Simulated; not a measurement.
# Electric field gradients in VO2F

The cell is a computed structure from the Materials Project (it need not be an observed phase), taken as it stands.

```xyz
16
Lattice="7.1010 0.0000 0.0000 0.0000 5.3230 0.0000 -0.9119 0.0000 5.6721" Properties=species:S:1:pos:R:3 pbc="T T T"
V     1.6068    3.2156    4.2757
V     2.0627    4.7689    1.4396
V     4.5823    2.1074    1.3964
V     4.1263    0.5541    4.2325
O     5.5205    0.7290    0.1574
O     1.1245    3.3905    2.6787
O     5.0645    1.9325    2.9934
O     0.6686    4.5940    5.5148
O     2.8603    4.6802    4.2112
O     2.8728    2.0187    4.2970
O     3.3163    3.3043    1.3752
O     3.3287    0.6428    1.4609
F     0.8016    0.4811    2.1510
F     0.3456    2.1804    4.9871
F     5.3875    4.8419    3.5211
F     5.8434    3.1426    0.6850
```

Atoms are numbered from 1 in the order listed; like atoms form one site, named after its first atom.

Level of theory: DFT, r2SCAN, plane waves and PAW, scalar-relativistic, 500 eV cutoff, Γ-centred 3×4×4 k-points, Fermi–Dirac smearing 0.02 eV.

V_zz is the principal component of the electric field gradient with the largest magnitude, η = (V_xx − V_yy)/V_zz and C_Q = eQV_zz/h. Directions are in the Cartesian axes of the cell vectors above, for the atom listed; none is given where the gradient is under 0.02 or η is above 0.95.

| site | first atom | first shell | V_zz (10²¹ V/m²) | η | direction of V_zz (x, y, z) |
| --- | --- | --- | --- | --- | --- |
| V | 1 | 4 O at 1.68–2.08 Å, 1 F at 1.78 Å | 3.75 | 0.43 | 0.32 0.45 0.84 |
| O5 | 5 | 2 V at 1.68–2.08 Å, angle 120° | 2.86 | 0.82 | -0.12 0.55 0.82 |
| O9 | 9 | 2 V at 1.74–1.93 Å, angle 173°; also 1 V at 2.89 Å | 5.03 | 0.52 | 0.68 0.73 -0.06 |
| F | 13 | 1 V at 1.78 Å | 8.97 | 0.19 | 0.71 -0.65 -0.28 |

At O9 V_zz points along the line of its two bonds (within 4°). At F V_zz points along its bond to V (within 8°).

At this cell the r2SCAN pressure is -9 GPa, so with r2SCAN the cell would shrink if it were relaxed. The entry's cell may itself be off. The largest force is 1.6 eV/Å, so the atoms aren't at the calculated equilibrium and relaxing them would move these values.

Run time: the run behind this (16 atoms in its input) took 29 s of wall time on one thread of AMD EPYC 9R45 (Zen 5). Launch command: `dft run input.yaml --threads 1 --pin off --max-ram 2560MiB --backend cpu --events-out ev --progress --plain --runs-dir out`. The host was shared, so the time is rough. The program was a development build.
